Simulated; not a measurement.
## NdN: equation of state with SVWN5

The system is NdN.

```xyz
2
Lattice="0.0000 2.5660 2.5660 2.5660 0.0000 2.5660 2.5660 2.5660 0.0000" Properties=species:S:1:pos:R:3 pbc="T T T"
Nd    2.5660    2.5660    2.5660
N     0.0000    0.0000    0.0000
```

| Property | Result |
| --- | --- |
| Program | unnamed code |
| Task | equation of state |
| Functional | SVWN5 |
| Potentials or basis | built-in PAW |
| Cutoff | 420 eV |
| Density cutoff | 1680 eV |
| k mesh | 9 × 9 × 9 |
| Occupations | fermi-dirac, width 0.05 eV |
| Spin | collinear spin, ferromagnetic start |
| Starting moments | [3.0, 0.0] μB |

```json
{"Equilibrium volume": "14.96 Å³/atom (rough: see the caveat)", "Bulk modulus": "164 GPa (rough)"}
```

Energy against volume, from the lowest point:
| volume (Å³/atom) | energy (meV/atom) |
| --- | --- |
| 15.882 | 0.00 |
| 16.220 | 20.66 |
| 16.558 | 46.19 |
| 16.895 | 75.94 |
| 17.233 | 109.36 |
| 17.571 | 146.12 |
| 17.909 | 185.67 |

All runs of the series together: 23 s on 2 threads of INTEL(R) XEON(R) PLATINUM 8581C CPU @ 2.30GHz (Emerald Rapids) (shared host).

Caveat: the minimum lies near or beyond the end of the volumes run; without U or exact exchange the f levels are misplaced, which can close gaps and shift moments and volumes. The state reached can hang on the start; a lower one may exist.
